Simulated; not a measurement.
The system is SiO2.

```
Si O
1.0
     3.97557    2.29530    2.61654
    -3.97557    2.29530    2.61654
     0.00000   -4.59060    2.61654
Si O
3 6
Direct
  0.28433 0.50000 0.71567
  0.50000 0.71567 0.28433
  0.71567 0.28433 0.50000
  0.33352 0.66648 0.00000
  0.66648 0.00000 0.33352
  0.00000 0.33352 0.66648
  0.69051 0.50000 0.30949
  0.50000 0.30949 0.69051
  0.30949 0.69051 0.50000
```

The cell comes from a database or a generator and needn't be the stable form of this composition.

Base run:

| Property | Result |
| --- | --- |
| Program | unnamed code |
| Functional | LDA |
| Potentials or basis | built-in PAW |
| Cutoff | 420 eV (not typed: the program's choice for these potentials) |
| k mesh | 5 × 5 × 5 |
| Occupations | fermi-dirac, width 0.05 eV |
| Spin | no spin polarisation |

Its results: band gap on the k mesh 5.54 eV, indirect (least direct gap 5.56 eV); pressure -1.5 GPa; largest force 0.145 eV/Å.

**Question.** The run is repeated on the same cell with these changes: functional from LDA to PBE. What comes out?

**Answer.** Band gap on the k mesh 5.71 eV, indirect (least direct gap 5.73 eV); pressure 4.1 GPa; largest force 0.421 eV/Å.

PBE binds less tightly than LDA, so the same cell stands under more pressure.

Caveats: the PAW data sets come from PBE, with cores solved anew for the run's functional, which leaves a small shift of forces and pressure (some runs).

Wall-clock times with 9 atoms in the input: PBE band structure, 12 s; LDA band structure, 19 s. They ran on 4 threads of Intel Xeon at 2.7 GHz. Launch command: `dft run input.yaml --threads 4 --pin off --max-ram 11264MiB --backend cpu --events-out ev --progress --plain --runs-dir out`. The times give a sense of scale, and aren't a controlled comparison. The hosts were shared, so the times are rough. The program was a development build.
